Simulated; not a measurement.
# Computed properties of ZrS3 (P2_1/m)

All numbers come from an electronic-structure code. No magnetic order and no zero-point or thermal motion.

An 8-atom cell of ZrS3 (P2_1/m) from a materials database, relaxed with r2SCAN+rVV10. Space group P2_1/m (No. 11), monoclinic; conventional cell a = 5.152 Å, b = 3.638 Å, c = 9.009 Å, β = 97.4°, 20.93 Å³ an atom. Zr is surrounded by 8 S at 2.61–2.73 Å; S is surrounded by 1 S at 2.07 Å and 2 Zr at 2.62 Å; S is surrounded by 4 Zr at 2.61–2.73 Å; S is surrounded by 1 S at 2.07 Å and 2 Zr at 2.61 Å.

Gaps on the r2SCAN+rVV10 cell, each the least over its mesh and the special points:
```
  level  k mesh  gap (eV)      kind                   edges  least direct gap (eV)
PBE+SOC   6×8×4      1.11  indirect  (0.214, 0, -0.044) → B                   1.19
 r2SCAN   6×8×4      1.46  indirect  (0.214, 0, -0.044) → B                   1.55
  HSE06   4×4×2      1.99  indirect  (0.214, 0, -0.044) → B                   2.06
   PBE0   4×4×2      2.71  indirect  (0.214, 0, -0.044) → B                   2.77
```
PBE+SOC: smearing of 0.02 eV; the others have fixed occupations.
Wave cutoffs: 420 eV, 500 eV (r2SCAN).
Points off the special ones are mesh points or PBE's searched band edges, reused at the other levels. PBE's own run along the path (1.11 eV) came before the search for the edges and missed one, so it isn't listed.

The HSE06 gap is indirect, 1.99 eV (k = (0.214, 0, -0.044) to B), below the direct gap of 2.06 eV at B.

All these functionals give a gap of the same kind, indirect.

r2SCAN (ground state on 4×6×2): The clamped-ion dielectric constant comes out as a tensor with principal values 5.38, 7.20, 8.31. Born charges, averaged over directions: Zr +3.55, S -1.91 to -0.79 e.

Only the levels marked +SOC include spin-orbit coupling.

Coordinates of k points refer to the reciprocal vectors of the primitive cell of the runs.

The meshes of the hybrids are coarse, so their gaps aren't converged to the digits shown.

Timing: 8 timed runs behind this (inputs of 8 atoms) took 13 s to 4.2 min of wall time each (median 83 s), on 4 threads of Arm Neoverse V1. For example: PBE band structure, 13 s; r2SCAN single point, 20 s; r2SCAN+rVV10 relaxation, 86 s; HSE06 single point, 1.9 min; PBE0 single point, 1.9 min. Launch command: `dft run input.yaml --threads 4 --pin off --max-ram 5529MiB --backend cpu --events-out ev --progress --plain --runs-dir out`. Each time covers all that its run computed. The hosts were shared, and the program was a development build.
